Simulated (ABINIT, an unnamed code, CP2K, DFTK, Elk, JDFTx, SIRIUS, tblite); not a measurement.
## Cost and result for the equilibrium volume of Li2S

Symmetry: Fm-3m, No. 225, cubic system. The conventional cell has a = 5.689 Å, b = 5.689 Å, c = 5.689 Å, α = 90.00°, β = 90.00°, γ = 90.00°. S (site symmetry m-3m) is surrounded by 8 Li at 2.46 Å. Li (site symmetry -43m) has 4 S at 2.46 Å as nearest neighbours.

```csv
rung,level,program and potentials,cutoff (eV),k mesh,smearing,task,core time,chip,equilibrium volume (Å³/atom),notes
GGA,PBEsol,"unnamed code, all-electron LAPW, scalar-relativistic",-,8 × 8 × 8,fermi-dirac 0.05,equation of state,18 s,AMD EPYC 7R13 Zen 3,15.06,-
GGA,PBE,"unnamed code, all-electron LAPW, scalar-relativistic",-,8 × 8 × 8,fermi-dirac 0.05,equation of state,22 s,Arm Neoverse V1,15.48,-
tight binding or semi-empirical,GFN1-xTB,"tblite, the method's own minimal valence basis",-,1 × 1 × 1,fermi-dirac 0.05,equation of state,-,Arm Neoverse V1,16.08,coarse mesh; Γ point of a 3 × 3 × 3 supercell
LDA,LDA,"ABINIT, PseudoDojo NC SR LDA v0.4.1 standard",1007,6 × 6 × 6,fermi-dirac 0.05,relaxation of cell and atoms,-,Arm Neoverse V1,14.38,-
GGA,BLYP,"JDFTx, PseudoDojo-SR-PBE-0.5-standard with smoothed tails",1007,8 × 8 × 8,fermi-dirac 0.05,relaxation of cell and atoms,-,Arm Neoverse V2,15.99,potentials made for PBE
GGA,PBEsol,"CP2K, POTENTIAL_UZH S GTH-PBE-q6, Li GTH-PBE-q3; TZVP-MOLOPT-PBE-GTH basis",-,8 × 8 × 8,fermi-dirac 0.05,equation of state,-,AMD EPYC 7R43 Zen 3,15.20,atomic basis; potentials made for PBE
GGA,PBE,"SIRIUS, PseudoDojo 0.4.1 PBE standard (scalar relativistic)",1030,8 × 8 × 8,fermi-dirac 0.05,equation of state,-,Arm Neoverse V1,15.48,-
GGA,PBE,"DFTK, PseudoDojo SR PBE 0.4.1 standard (PBE)",1007,8 × 8 × 8,fermi-dirac 0.05,equation of state,-,Intel Xeon Platinum 8259CL Skylake/Cascade Lake,15.48,-
GGA,PBEsol,"Elk, all-electron APW+lo, large basis",-,8 × 8 × 8,fermi-dirac 0.05,equation of state,-,AMD EPYC 7B13 Zen 3,15.06,-
GGA,PBE,"Elk, all-electron APW+lo, large basis",-,8 × 8 × 8,fermi-dirac 0.05,equation of state,-,Arm Neoverse V2,15.48,-
```

Times are single runs on shared hosts and different chips, so they are rough; meshes, cutoffs and the tasks' sizes weigh on the time. All rows: no spin polarisation. Smearing widths are in eV. Meshes differ between rows, which moves values too. Meshes are those of the run's cell of 3 atoms unless a note names another. Relaxations start from the cell shown or near it and stop with a little pressure left. Runs on faulty files, with rough fits or with known faults for this quantity aren't shown. No row holds spin-orbit coupling.

By rung: LDA 14.38; GGA 15.06 to 15.99; tight binding or semi-empirical on coarse meshes 16.08; GGA in atomic bases 15.20 (Å³/atom).
